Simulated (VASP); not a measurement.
# C: how does this run end? (partial densities of the band edges)

C, Fd-3m (no. 227), 2 atoms in the cell. PBE, partial densities of the band edges; PAW potentials C (PBE set).

INCAR.step1:
```
SYSTEM = C
PREC     = Accurate       ! precision mode
ENCUT    = 500            ! plane-wave cutoff, eV
EDIFF    = 1E-6           ! SCF threshold, eV
ISMEAR   = 0              ! smearing method
SIGMA    = 0.02           ! smearing width, eV
LASPH    = .TRUE.         ! aspherical terms in the spheres
LREAL    = .FALSE.        ! projectors in reciprocal space
ALGO     = Normal         ! electronic algorithm
NELM     = 120            ! most SCF steps
LWAVE    = .TRUE.         ! write WAVECAR
LCHARG   = .FALSE.        ! write CHGCAR
NBANDS   = 11             ! bands
KPAR     = 2            
GGA      = PE             ! functional
ISYM     = -1            
```

INCAR.step2, as INCAR.step1 but for:
```
- LWAVE = .TRUE.
- KPAR = 2
+ ISTART = 1
+ LWAVE = .FALSE.
+ LPARD = .TRUE.
+ IBAND = 999
+ KPUSE = 1
```

KPOINTS:
```
Automatic mesh
0
Gamma
  6 6 6
  0 0 0
```

POSCAR:
```
C
1.0
    0.0000000000      1.7833700000      1.7833700000
    1.7833700000      0.0000000000      1.7833700000
    1.7833700000      1.7833700000      0.0000000000
C
2
Direct
    0.7500000000      0.7500000000      0.7500000000
    0.5000000000      0.5000000000      0.5000000000
```

Commands (each step's output is kept before the next begins):
```
cat potpaw_PBE.64/C/POTCAR > POTCAR
cp INCAR.step1 INCAR
mpirun -np 2 vasp_std > vasp.out
cp INCAR.step2 INCAR
mpirun -np 1 vasp_std > vasp.out
```

## Answer

VASP stops with «One or more band numbers passed in IBAND are larger than the total number of bands in WAVECAR. Please adjust your input and restart».

Cause: band index beyond the bands computed.

Changes that mend it:
```
(step 2)
- IBAND = 999
+ IBAND = 2 3 4
```
